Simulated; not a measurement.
## ZnC₂O₄: Zn-67 NMR of the central transition

Cell: a computed structure from the Materials Project (it need not be an observed phase), atoms as given.

Space group P2_1/c (No. 14); a = 5.3844, b = 5.3117, c = 6.3235 Å, β = 119.59°.

```csv
site,Wyckoff,site symmetry,x,y,z
Zn,2a,-1,0.0000,0.0000,0.0000
C,4e,1,0.5456,0.1124,0.0900
O7,4e,1,0.3610,0.3009,0.6393
O9,4e,1,0.2012,0.8046,0.8242
```

One atom of each set is listed.

Computed with an electronic-structure code: DFT, r2SCAN, plane waves and PAW, scalar-relativistic, 500 eV cutoff, Γ-centred 7×6×6 k-points, Fermi–Dirac smearing 0.05 eV.

Zn-67 has I = 5/2 and Q = 122.0 mb (Pyykkö 2018); at 14.1 T its Larmor frequency is ν₀ = 37.6 MHz. Only the quadrupole interaction is simulated: positions count from each site's isotropic chemical shift, and shift anisotropy, dipolar and J coupling are left out.

Simulated pattern of one Zn site (static powder, Gaussian broadening 50 kHz):

```json
{"offset (kHz)": "-723.5", "height": "0"}
{"offset (kHz)": "-694.9", "height": "1"}
{"offset (kHz)": "-666.2", "height": "9"}
{"offset (kHz)": "-637.5", "height": "20"}
{"offset (kHz)": "-608.9", "height": "25"}
{"offset (kHz)": "-580.2", "height": "26"}
{"offset (kHz)": "-551.6", "height": "27"}
{"offset (kHz)": "-522.9", "height": "27"}
{"offset (kHz)": "-494.3", "height": "28"}
{"offset (kHz)": "-465.6", "height": "29"}
{"offset (kHz)": "-436.9", "height": "30"}
{"offset (kHz)": "-408.3", "height": "31"}
{"offset (kHz)": "-379.6", "height": "32"}
{"offset (kHz)": "-351.0", "height": "34"}
{"offset (kHz)": "-322.3", "height": "35"}
{"offset (kHz)": "-293.6", "height": "37"}
{"offset (kHz)": "-265.0", "height": "39"}
{"offset (kHz)": "-236.3", "height": "41"}
{"offset (kHz)": "-207.7", "height": "43"}
{"offset (kHz)": "-179.0", "height": "46"}
{"offset (kHz)": "-150.3", "height": "50"}
{"offset (kHz)": "-121.7", "height": "55"}
{"offset (kHz)": "-93.0", "height": "61"}
{"offset (kHz)": "-64.4", "height": "72"}
{"offset (kHz)": "-35.7", "height": "88"}
{"offset (kHz)": "-7.1", "height": "100"}
{"offset (kHz)": "21.6", "height": "98"}
{"offset (kHz)": "50.3", "height": "81"}
{"offset (kHz)": "78.9", "height": "57"}
{"offset (kHz)": "107.6", "height": "37"}
{"offset (kHz)": "136.2", "height": "30"}
{"offset (kHz)": "164.9", "height": "27"}
{"offset (kHz)": "193.6", "height": "26"}
{"offset (kHz)": "222.2", "height": "25"}
{"offset (kHz)": "250.9", "height": "23"}
{"offset (kHz)": "279.5", "height": "22"}
{"offset (kHz)": "308.2", "height": "18"}
{"offset (kHz)": "336.9", "height": "8"}
{"offset (kHz)": "365.5", "height": "1"}
{"offset (kHz)": "394.2", "height": "0"}
```

Problem. Which |C_Q| and η does the pattern imply?

Solution. The pattern spans 988 kHz before broadening and its centre of gravity is at -132 kHz, which fixes P_Q; the places of the horns and steps fix η. That gives P_Q = 28.8 MHz, |C_Q| = 25.3 MHz and η = 0.94. The sign of C_Q can't be read from the pattern.

At this cell the r2SCAN pressure is -6 GPa (principal stresses up to 11 GPa in size), so with r2SCAN the cell would shrink if it were relaxed. The entry's cell may itself be off. The largest force is 0.8 eV/Å, so the atoms aren't at the calculated equilibrium and relaxing them would move these values. With these PAW files V_zz is typically within 2 to 3 % of all-electron values, but misses above 10 % occur on Zn.

A run of the calculation behind this (14 atoms in its input) took 55 s of wall time on one thread of AMD EPYC 9R45 (Zen 5). The command was `dft run input.yaml --threads 1 --pin off --max-ram 2560MiB --backend cpu --events-out ev --progress --plain --runs-dir out`. The host was shared, and the program was a development build.
